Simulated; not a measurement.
**Relaxation of BeNi**

Computed with an electronic-structure code, DFT PBE, scalar-relativistic, plane waves, PAW. Run with 420 eV cutoff, 18×18×18 k-mesh, Gaussian smearing of 0.10 eV, no spin polarisation.

What was changed: relaxed at 90 GPa.

Other phases may be more stable at this pressure.

Input:

```yaml
crystal:
  lattice:
    - [2.3901336688, 0.0, 0.0]
    - [0.0, 2.3901336688, 0.0]
    - [0.0, 0.0, 2.3901336688]
  atoms:
    - { symbol: Be, position: [0.0, 0.0, 0.0] }
    - { symbol: Ni, position: [0.5, 0.5, 0.5] }
basis:
  ecutwfc: 420
kpoints:
  mp_grid: { grid: [18, 18, 18] }
hamiltonian:
  xc: pbe
scf:
  occupations: { method: gaussian, width: 0.1 }
output:
  forces: true
  stress: true
  eigenvalues: true
relax:
  adjacent_minimum: "off"
  f_tol: 0.008
  max_steps: 50
  cell: { stress_tol: 0.08, p_target: 90.0 }
```

F is the free energy. Steps run on the plane waves of an earlier cell, but the last one, and at times one on the way, on a freshly chosen basis, so a repeated geometry can differ a little in energy. The relaxation lowers the enthalpy F + PV at the target pressure, so F itself can rise.

Steps:

```
step F − F(1) (eV) largest force component (eV/Å) V (Å³/atom) P (GPa)
   1         0.0000                           0.000        6.827    84.64
   2         0.0411                           0.000        6.789    87.46
   3         0.0788                           0.000        6.755    90.03
   4         0.0789                           0.000        6.755    90.03
```

Relaxed structure:

```yaml
crystal:
  lattice:
    - [2.38165, 0.00000, 0.00000]
    - [0.00000, 2.38165, 0.00000]
    - [0.00000, 0.00000, 2.38165]
  atoms:
    - { symbol: Be, position: [0.00000, 0.00000, 0.00000] }
    - { symbol: Ni, position: [0.50000, 0.50000, 0.50000] }
```

It takes space group Pm-3m (No. 221, cubic). Conventional cell: a = 2.382 Å, b = 2.382 Å, c = 2.382 Å, α = 90.00°, β = 90.00°, γ = 90.00°. Around Be (site symmetry m-3m) lie 8 Ni at 2.06 Å. Around Ni (site symmetry m-3m) lie 8 Be at 2.06 Å.

The run converged. The run took about 13 core-seconds.